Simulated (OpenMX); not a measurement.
# GaN (P6_3mc) in OpenMX: equation of state

Aim: energy against volume of GaN in PBE, for its equilibrium volume and stiffness.

Everything below comes from runs of OpenMX 3.8.5. Logs are shortened: lines on timing, memory, paths and dates and some standing lists are left out, and cuts for length are marked.

**1. Starting point**

It takes space group P6_3mc (No. 186, hexagonal). Conventional cell: a = 3.180 Å, b = 3.180 Å, c = 5.166 Å, α = 90.00°, β = 90.00°, γ = 120.00°. Ga (site symmetry 3m) has 4 N at 1.94 to 1.95 Å as nearest neighbours. N (site symmetry 3m) is surrounded by 4 Ga at 1.94 to 1.95 Å.

**2. Single point, PBE, 11.08 Å³/atom (volume scaled by 0.98)**

File GaN.dat:

```
System.CurrrentDirectory             ./
System.Name                          GaN
DATA.PATH                            ./DFT_DATA13
level.of.stdout                      1
level.of.fileout                     0
Species.Number                       2
<Definition.of.Atomic.Species
  Ga  Ga7.0-s3p2d2           Ga_PBE13
  N   N6.0-s2p2d1            N_PBE13
Definition.of.Atomic.Species>

Atoms.Number                         4
Atoms.SpeciesAndCoordinates.Unit     FRAC
<Atoms.SpeciesAndCoordinates
    1  Ga    0.6666666667    0.3333333333    0.5000000000   6.500  6.500
    2  Ga    0.3333333333    0.6666666667    0.0000000000   6.500  6.500
    3  N     0.6666666667    0.3333333333    0.8750000000   2.500  2.500
    4  N     0.3333333333    0.6666666667    0.3750000000   2.500  2.500
Atoms.SpeciesAndCoordinates>

Atoms.UnitVectors.Unit               Ang
<Atoms.UnitVectors
     3.1586570750    0.0000000000    0.0000000000
    -1.5793285375    2.7354772688    0.0000000000
     0.0000000000    0.0000000000    5.1313278144
Atoms.UnitVectors>

scf.XcType                           GGA-PBE
scf.SpinPolarization                 off
scf.ElectronicTemperature            580.226
scf.maxIter                          100
scf.EigenvalueSolver                 band
scf.Kgrid                            11 11 5
scf.Mixing.Type                      rmm-diisk
scf.Init.Mixing.Weight               0.05
scf.Min.Mixing.Weight                0.001
scf.Max.Mixing.Weight                0.3
scf.Mixing.History                   25
scf.Mixing.StartPulay                8
scf.criterion                        1.0e-8
MD.Type                              nomd
scf.Ngrid                            36 36 70
scf.energycutoff                     500.0
```

Potentials or basis: OpenMX 2013 PBE set, Ga7.0-s3p2d2, N6.0-s2p2d1, fixed grid of 36 × 36 × 70 points.

On the command line:

```console
openmx GaN.dat -nt 1 > GaN.std
```

GaN.out:

```text
Required cutoff energy (Ryd) for 3D-grids = 490.5588
      Used cutoff energy (Ryd) for 3D-grids = 478.6751, 478.6751, 514.3262
  Num. of grids of a-, b-, and c-axes = 36, 36, 70

  Num.Grid1.    36
  Num.Grid2.    36
  Num.Grid3.    70

  Cell_Volume =    299.200184161562 (Bohr^3)
  GridVol     =      0.003298061995 (Bohr^3)
  Cell vectors (bohr) of the grid cell (gtv)
    gtv_a =  0.165805454545,  0.000000000000,  0.000000000000
    gtv_b = -0.082902727273,  0.143591735723,  0.000000000000
    gtv_c =  0.000000000000,  0.000000000000,  0.138525764668
    |gtv_a| =  0.165805454545
    |gtv_b| =  0.165805454546
    |gtv_c| =  0.138525764668

***********************************************************

***********************************************************
                  SCF history at MD= 1
***********************************************************

   SCF=   1  NormRD=  1.000000000000  Uele= -22.343884176708
   SCF=   2  NormRD=  3.543578121901  Uele= -22.294531262137
   SCF=   3  NormRD=  3.511431438432  Uele= -22.291885593865
   SCF=   4  NormRD=  1.795792558313  Uele= -22.161592013574
   SCF=   5  NormRD=  0.805109180552  Uele= -22.100563165357
   SCF=   6  NormRD=  0.523667830640  Uele= -22.090882946151
   SCF=   7  NormRD=  0.381918886784  Uele= -22.091706231761
   SCF=   8  NormRD=  0.276156327705  Uele= -22.091735945406
   SCF=   9  NormRD=  0.029147978429  Uele= -22.079489646468
   SCF=  10  NormRD=  0.004760150901  Uele= -22.072413504378
   SCF=  11  NormRD=  0.000757833153  Uele= -22.069599021853
   SCF=  12  NormRD=  0.000023669851  Uele= -22.069504192058
   SCF=  13  NormRD=  0.000005408259  Uele= -22.069490373533
   SCF=  14  NormRD=  0.000000902187  Uele= -22.069492424803
   SCF=  15  NormRD=  0.000000040737  Uele= -22.069493270026
   SCF=  16  NormRD=  0.000000004408  Uele= -22.069493296816
   SCF=  17  NormRD=  0.000000000873  Uele= -22.069493298557

***********************************************************
        Total energy (Hartree) at MD = 1
***********************************************************

  Uele.        -22.069493298557

  Ukin.        188.779975738931
  UH0.       -2485.105505706731
  UH1.           0.074588944481
  Una.         -51.363899406033
  Unl.        -124.036085894864
  Uxc0.        -18.714086550340
  Uxc1.        -18.714086550340
  Ucore.      2335.079949905967
  Uhub.          0.000000000000
  Ucs.           0.000000000000
  Uzs.           0.000000000000
  Uzo.           0.000000000000
  Uef.           0.000000000000
  UvdW           0.000000000000
  Utot.       -173.999149518930

  Note:
[... 19 lines left out ...]
  (see also PRB 72, 045121(2005) for the energy contributions)

  Chemical potential (Hartree)      -0.190429687500

***********************************************************
           Eigenvalues (Hartree) of SCF KS-eq.
***********************************************************

   Chemical Potential (Hatree) =  -0.19042968750000
   Number of States            =  35.99999999999991
   Eigenvalues
              Up-spin           Down-spin

   kloop=0
   k1=  -0.45454 k2=  -0.45455 k3=  -0.40000

    1   -0.79973009610648  -0.79973009610648
    2   -0.79794962018672  -0.79794962018672
    3   -0.74220590965641  -0.74220590965641
    4   -0.74083394442050  -0.74083394442050
    5   -0.73886169944863  -0.73886169944863
    6   -0.73626511022397  -0.73626511022397
[... 16 lines left out ...]
   23    0.12457197680376   0.12457197680376
   24    0.14321853024484   0.14321853024484
   [... 40 higher levels ...]

   kloop=1
   k1=  -0.45454 k2=  -0.45455 k3=  -0.20000

    1   -0.80235949297675  -0.80235949297675
    2   -0.79775185834346  -0.79775185834346
    3   -0.74232314494325  -0.74232314494325
    4   -0.74084480498006  -0.74084480498006
    5   -0.73801907164051  -0.73801907164051
    6   -0.73589529327506  -0.73589529327506
[... 16 lines left out ...]
   23    0.14646773508317   0.14646773508317
   24    0.15923633795081   0.15923633795081
   [... 40 higher levels ...]

   [... 300 further k-points ...]

   kloop=302
   k1=   0.00000 k2=  -0.00000 k3=   0.00000

    1   -0.83726790484960  -0.83726790484960
    2   -0.80274571605348  -0.80274571605348
    3   -0.74462903214103  -0.74462903214103
    4   -0.74409690697917  -0.74409690697917
    5   -0.74396221566605  -0.74396221566605
    6   -0.74151010290092  -0.74151010290092
[... 16 lines left out ...]
   23    0.13347394090789   0.13347394090789
   24    0.17507397174006   0.17507397174006
   [... 40 higher levels ...]

***********************************************************
                   Mulliken populations
***********************************************************

  Total spin moment (muB)   0.000000000

                    Up spin      Down spin     Sum           Diff
      1   Ga      6.045218825  6.045218825  12.090437649   0.000000000
      2   Ga      6.045218825  6.045218825  12.090437649   0.000000000
      3    N      2.954781175  2.954781175   5.909562351   0.000000000
      4    N      2.954781175  2.954781175   5.909562350   0.000000000

 Sum of MulP: up   =    18.00000 down          =    18.00000
              total=    36.00000 ideal(neutral)=    36.00000

  Decomposed Mulliken populations

    1   Ga          Up spin      Down spin     Sum           Diff
            multiple
  s           0    0.509675790  0.509675790   1.019351580   0.000000000
   sum over m      0.509675790  0.509675790   1.019351580   0.000000000
  s           1    0.013451240  0.013451240   0.026902481   0.000000000
   sum over m      0.013451240  0.013451240   0.026902481   0.000000000
  s           2   -0.008750458 -0.008750458  -0.017500916   0.000000000
   sum over m     -0.008750458 -0.008750458  -0.017500916   0.000000000
   sum over m+mul  0.514376572  0.514376572   1.028753145   0.000000000
  px          0    0.197439176  0.197439176   0.394878351   0.000000000
  py          0    0.197481190  0.197481190   0.394962381   0.000000000
  pz          0    0.190617008  0.190617008   0.381234017   0.000000000
   sum over m      0.585537375  0.585537375   1.171074749   0.000000000
  px          1    0.011317128  0.011317128   0.022634257   0.000000000
  py          1    0.011313461  0.011313461   0.022626923   0.000000000
  pz          1    0.008966967  0.008966967   0.017933934   0.000000000
   sum over m      0.031597557  0.031597557   0.063195113   0.000000000
   sum over m+mul  0.617134931  0.617134931   1.234269862   0.000000000
  d3z^2-r^2   0    0.995286373  0.995286373   1.990572746   0.000000000
  dx^2-y^2    0    0.996637067  0.996637067   1.993274133   0.000000000
  dxy         0    0.996708194  0.996708194   1.993416388   0.000000000
  dxz         0    0.997837144  0.997837144   1.995674287   0.000000000
  dyz         0    0.997827914  0.997827914   1.995655827   0.000000000
   sum over m      4.984296691  4.984296691   9.968593382   0.000000000
  d3z^2-r^2   1   -0.030604941 -0.030604941  -0.061209882   0.000000000
  dx^2-y^2    1   -0.009808610 -0.009808610  -0.019617220   0.000000000
  dxy         1   -0.009832764 -0.009832764  -0.019665528   0.000000000
  dxz         1   -0.010185341 -0.010185341  -0.020370682   0.000000000
  dyz         1   -0.010157714 -0.010157714  -0.020315427   0.000000000
   sum over m     -0.070589370 -0.070589370  -0.141178740   0.000000000
   sum over m+mul  4.913707321  4.913707321   9.827414643   0.000000000

    2   Ga          Up spin      Down spin     Sum           Diff
            multiple
  s           0    0.509675790  0.509675790   1.019351580   0.000000000
   sum over m      0.509675790  0.509675790   1.019351580   0.000000000
  s           1    0.013451240  0.013451240   0.026902481   0.000000000
   sum over m      0.013451240  0.013451240   0.026902481   0.000000000
  s           2   -0.008750458 -0.008750458  -0.017500916   0.000000000
   sum over m     -0.008750458 -0.008750458  -0.017500916   0.000000000
   sum over m+mul  0.514376572  0.514376572   1.028753145   0.000000000
  px          0    0.197439176  0.197439176   0.394878351   0.000000000
  py          0    0.197481191  0.197481191   0.394962381   0.000000000
  pz          0    0.190617009  0.190617009   0.381234017   0.000000000
   sum over m      0.585537375  0.585537375   1.171074749   0.000000000
  px          1    0.011317128  0.011317128   0.022634257   0.000000000
  py          1    0.011313461  0.011313461   0.022626923   0.000000000
  pz          1    0.008966967  0.008966967   0.017933934   0.000000000
   sum over m      0.031597557  0.031597557   0.063195113   0.000000000
   sum over m+mul  0.617134931  0.617134931   1.234269862   0.000000000
  d3z^2-r^2   0    0.995286373  0.995286373   1.990572746   0.000000000
  dx^2-y^2    0    0.996637067  0.996637067   1.993274133   0.000000000
  dxy         0    0.996708194  0.996708194   1.993416388   0.000000000
  dxz         0    0.997837144  0.997837144   1.995674287   0.000000000
  dyz         0    0.997827914  0.997827914   1.995655827   0.000000000
   sum over m      4.984296691  4.984296691   9.968593382   0.000000000
  d3z^2-r^2   1   -0.030604941 -0.030604941  -0.061209882   0.000000000
  dx^2-y^2    1   -0.009808610 -0.009808610  -0.019617220   0.000000000
  dxy         1   -0.009832764 -0.009832764  -0.019665529   0.000000000
  dxz         1   -0.010185341 -0.010185341  -0.020370682   0.000000000
  dyz         1   -0.010157714 -0.010157714  -0.020315427   0.000000000
   sum over m     -0.070589370 -0.070589370  -0.141178740   0.000000000
   sum over m+mul  4.913707321  4.913707321   9.827414643   0.000000000

    3    N          Up spin      Down spin     Sum           Diff
            multiple
  s           0    0.828708633  0.828708633   1.657417266   0.000000000
   sum over m      0.828708633  0.828708633   1.657417266   0.000000000
  s           1   -0.001263194 -0.001263194  -0.002526387   0.000000000
   sum over m     -0.001263194 -0.001263194  -0.002526387   0.000000000
   sum over m+mul  0.827445439  0.827445439   1.654890878   0.000000000
  px          0    0.710221846  0.710221846   1.420443692   0.000000000
  py          0    0.710085637  0.710085637   1.420171274   0.000000000
  pz          0    0.708531568  0.708531568   1.417063137   0.000000000
   sum over m      2.128839051  2.128839051   4.257678102   0.000000000
  px          1   -0.004731556 -0.004731556  -0.009463113   0.000000000
  py          1   -0.004742322 -0.004742322  -0.009484644   0.000000000
  pz          1   -0.006509609 -0.006509609  -0.013019218   0.000000000
   sum over m     -0.015983488 -0.015983488  -0.031966975   0.000000000
   sum over m+mul  2.112855563  2.112855563   4.225711127   0.000000000
  d3z^2-r^2   0    0.003030181  0.003030181   0.006060362   0.000000000
  dx^2-y^2    0    0.002929010  0.002929010   0.005858021   0.000000000
  dxy         0    0.002928902  0.002928902   0.005857805   0.000000000
  dxz         0    0.002799133  0.002799133   0.005598267   0.000000000
  dyz         0    0.002792946  0.002792946   0.005585892   0.000000000
   sum over m      0.014480173  0.014480173   0.028960346   0.000000000
   sum over m+mul  0.014480173  0.014480173   0.028960346   0.000000000

    4    N          Up spin      Down spin     Sum           Diff
            multiple
  s           0    0.828708633  0.828708633   1.657417265   0.000000000
   sum over m      0.828708633  0.828708633   1.657417265   0.000000000
  s           1   -0.001263194 -0.001263194  -0.002526387   0.000000000
   sum over m     -0.001263194 -0.001263194  -0.002526387   0.000000000
   sum over m+mul  0.827445439  0.827445439   1.654890878   0.000000000
  px          0    0.710221846  0.710221846   1.420443692   0.000000000
  py          0    0.710085637  0.710085637   1.420171273   0.000000000
  pz          0    0.708531568  0.708531568   1.417063137   0.000000000
   sum over m      2.128839051  2.128839051   4.257678102   0.000000000
  px          1   -0.004731556 -0.004731556  -0.009463113   0.000000000
  py          1   -0.004742322 -0.004742322  -0.009484644   0.000000000
  pz          1   -0.006509609 -0.006509609  -0.013019218   0.000000000
   sum over m     -0.015983488 -0.015983488  -0.031966975   0.000000000
   sum over m+mul  2.112855563  2.112855563   4.225711126   0.000000000
  d3z^2-r^2   0    0.003030181  0.003030181   0.006060362   0.000000000
  dx^2-y^2    0    0.002929010  0.002929010   0.005858021   0.000000000
  dxy         0    0.002928902  0.002928902   0.005857805   0.000000000
  dxz         0    0.002799133  0.002799133   0.005598267   0.000000000
  dyz         0    0.002792946  0.002792946   0.005585892   0.000000000
   sum over m      0.014480173  0.014480173   0.028960346   0.000000000
   sum over m+mul  0.014480173  0.014480173   0.028960346   0.000000000

***********************************************************
       xyz-coordinates (Ang) and forces (Hartree/Bohr)
***********************************************************

<coordinates.forces
  4
    1    Ga     1.57933   0.91183   2.56566   0.000241413625 -0.000500998564 -0.002333213272
    2    Ga    -0.00000   1.82365   0.00000  -0.000241414745  0.000500999551 -0.002333213262
    3     N     1.57933   0.91183   4.48991   0.000271564321  0.000058203656  0.002287497031
    4     N    -0.00000   1.82365   1.92425  -0.000271563198 -0.000058204643  0.002287497029
coordinates.forces>

***********************************************************
       Fractional coordinates of the final structure
***********************************************************

     1     Ga     0.66666666670000   0.33333333330000   0.50000000000000
     2     Ga     0.33333333330000   0.66666666670000   0.00000000000000
     3      N     0.66666666670000   0.33333333330000   0.87500000000000
     4      N     0.33333333330000   0.66666666670000   0.37500000000000
```

It took 2.9 min on 1 thread of Arm Neoverse V2, shared host; peak memory 1.2 GiB.

What came out:

| Property | Result |
| --- | --- |
| Free energy | -4734.7581 eV |
| Largest force | 0.123 eV/Å |
| Band gap on the k mesh | 2.55 eV, direct |
| Mulliken charges | Ga +0.91; N -0.91 e |

Caveat: the basis has few d functions beyond the semicore shells, which can make volumes several per cent too large; Mulliken charges move with the basis; the basis of atomic orbitals isn't converged, which shifts pressures, moduli and gaps.

**3. Single point, PBE, 11.54 Å³/atom (volume scaled by 1.02)**

Changes to GaN.dat since step 2:

```diff
@@ -22,5 +22,5 @@
 <Atoms.UnitVectors
-     3.1586570750    0.0000000000    0.0000000000
-    -1.5793285375    2.7354772688    0.0000000000
-     0.0000000000    0.0000000000    5.1313278144
+     3.2010602164    0.0000000000    0.0000000000
+    -1.6005301082    2.7721994664    0.0000000000
+     0.0000000000    0.0000000000    5.2002129176
 Atoms.UnitVectors>
```

Potentials or basis: OpenMX 2013 PBE set, Ga7.0-s3p2d2, N6.0-s2p2d1, fixed grid of 36 × 36 × 70 points.

On the command line:

```console
openmx GaN.dat -nt 1 > GaN.std
```

Run time: 2.7 min. Hardware: 1 thread of Arm Neoverse V2, shared host; peak memory 1.1 GiB.

Results (log left out):

| Quantity | Value |
| --- | --- |
| Free energy | -4734.8611 eV |
| Largest force | 0.111 eV/Å |
| Band gap on the k mesh | 2.25 eV, direct |
| Mulliken charges | Ga +0.86; N -0.86 e |

Caveat: the basis has few d functions beyond the semicore shells, which can make volumes several per cent too large; Mulliken charges move with the basis; the basis of atomic orbitals isn't converged, which shifts pressures, moduli and gaps.

[end of part 1 of 2]
